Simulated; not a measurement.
## SiO$_{2}$: an elastic constant from a strain scan

Method: DFT r2SCAN, scalar-relativistic, plane waves, PAW. The runs took a 500 eV cutoff, a Γ-centred 6×6×4 mesh and Gaussian smearing (0.05 eV). No spin polarisation. Energies are free energies at this smearing, counted from the undisturbed cell; pressure is positive in compression.

Zero of the scan (relaxed at this level):

```
CELL_PARAMETERS angstrom
4.26245 -2.46090 0.00000
4.26245 2.46090 0.00000
0.00000 0.00000 5.41684
ATOMIC_POSITIONS crystal
Si 0.46900 0.00010 0.16667
Si 0.53079 0.46921 0.50000
Si 0.99990 0.53100 0.83333
O 0.26869 0.58688 0.71525
O 0.85548 0.41331 0.61808
O 0.58669 0.14452 0.38192
O 0.14433 0.26894 0.04860
O 0.41312 0.73131 0.28475
O 0.73106 0.85567 0.95140
```

The cell is strained by ε times the Voigt pattern (0, 1, 0, 0, 0, 0) (xx, yy, zz, yz, xz, xy; engineering shear) with fractional coordinates fixed. The cell holds 9 atoms in V0 = 113.64 Å³. The stress column is τ = (1/V0) dE/dε, got from the stress tensor σ (compression positive) at each point as −det(1 + εP) σ : P(1 + εP)⁻¹, with P the pattern as a tensor.

| ε | ΔE (meV/atom) | τ (GPa) |
| --- | --- | --- |
| -0.0200 | 5.748 | -7.421 |
| -0.0150 | 3.205 | -5.496 |
| -0.0100 | 1.409 | -3.617 |
| 0.0000 | 0.000 | 0.002 |
| 0.0050 | 0.345 | 1.746 |
| 0.0100 | 1.371 | 3.447 |
| 0.0150 | 3.056 | 5.108 |
| 0.0200 | ? | ? |

Task: Which combination of elastic constants does this scan measure, and how large is it?

Result: For small ε, τ = τ0 + Kε with K = pᵀCp, which for this pattern is C22 in the Cartesian frame shown. The parabola through τ at ε = -0.0100, 0 and 0.0050 has slope K = 353 GPa at zero. The energies per cell, E = NΔE, of the same two points give K = 2[E(ε₊)/ε₊ − E(ε₋)/ε₋]/[(ε₊ − ε₋)V0] = 355 GPa, in agreement. These are clamped-ion values.

Task: Predict the withheld row at ε = 0.0200 from the harmonic law, and compare.

Result: ΔE = V0(τ0 ε + Kε²/2)/N = 5.570 meV/atom and τ = 7.07 GPa. The calculation gives 5.389 meV/atom and 6.73 GPa, a miss of 3.2 % of the harmonic energy, so the harmonic law still holds here.

Forces appear on the atoms along this scan, and letting them relax would lower the energy and soften the response.

Cost: 8 runs of about 5.8 core-minutes in all, on Arm Neoverse V2 (shared hosts).